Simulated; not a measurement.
Runs of the program on MnRh. The structure is cubic, space group Pm-3m (No. 221). Conventional cell: a = 3.044 Å, b = 3.044 Å, c = 3.044 Å, α = 90.00°, β = 90.00°, γ = 90.00°. Around Rh (site symmetry m-3m) lie 8 Mn at 2.64 Å. Mn (site symmetry m-3m) is surrounded by 8 Rh at 2.64 Å.

```tsv
task	level	spin	cell	k mesh	cutoff (eV)	atoms under strain	points for each segment of the path	gap on the mesh (eV)	pressure (GPa)	moment (μB)	relaxed volume (Å³/atom)
relaxation of cell and atoms	PBEsol	collinear, ferromagnetic start	relaxed	9 × 9 × 9	420	-	-	none	0.0	4.03	13.33
relaxation of cell and atoms	BLYP	collinear, ferromagnetic start	relaxed	9 × 9 × 9	420	-	-	none	0.0	4.10	(a)
relaxation of cell and atoms	revPBE+D4	collinear, ferromagnetic start	relaxed	9 × 9 × 9	420	-	-	none	0.0	4.06	(b)
elastic constants	PBEsol	collinear, ferromagnetic start	as given	7 × 7 × 7	420	relaxed	-	none	-10.2	4.07	-
band structure	r2SCAN	collinear, ferromagnetic start	as given	9 × 9 × 9	500	-	14	none	-3.8	4.13	-
relaxation of cell and atoms	PBEsol+D3(BJ)	collinear, ferromagnetic start	relaxed	9 × 9 × 9	420	-	-	none	0.0	4.00	13.00
band structure	r2SCAN	non-collinear, ferromagnetic start, SOC	as given	7 × 7 × 7	500	-	14	none	-3.6	4.14	-
```

Alike in all rows: potentials or basis built-in PAW; smearing fermi-dirac 0.05 eV.

Problem. Estimate the missing entries.

Solution. (a) 14.63; (b) 13.46.

Caveats: the PAW data sets come from PBE, with cores solved anew for the run's functional, which leaves a small shift of forces and pressure; the plane-wave basis is chosen anew once the cell has moved, so the energies of steps on either side of that aren't comparable (some runs); pairwise dispersion overbinds metals, which lowers pressure and volume (some runs); the magnetic or orbital state may not be the lowest (some runs); the cell is more than 3 GPa from zero pressure, which shifts response properties (some runs); elastic constants of metals need much finer meshes, so these are rough (some runs).

A k mesh can miss the band edges, and rows without SOC leave out spin-orbit coupling on Rh.

A gap of «none» marks a metal or a gap under the smearing width.

Runs at the PBE level aren't shown here.

Wall times with 2 atoms in the input: r2SCAN band structure, 18 s; PBEsol cell relaxation, 25 s; BLYP cell relaxation, 26 s; revPBE+D4 cell relaxation, 27 s; PBEsol+D3(BJ) cell relaxation, 30 s; PBEsol elastic-constant run, 30 s; r2SCAN band structure with spin-orbit coupling, 73 s. They ran on 2 threads of Intel Xeon at 2.5 GHz (Skylake/Cascade Lake). Launch command: `dft run input.yaml --threads 2 --pin off --max-ram 5632MiB --backend cpu --events-out ev --progress --plain --runs-dir out`. The times give a sense of scale, and aren't a controlled comparison. The hosts were shared with other jobs. The program was a development build.
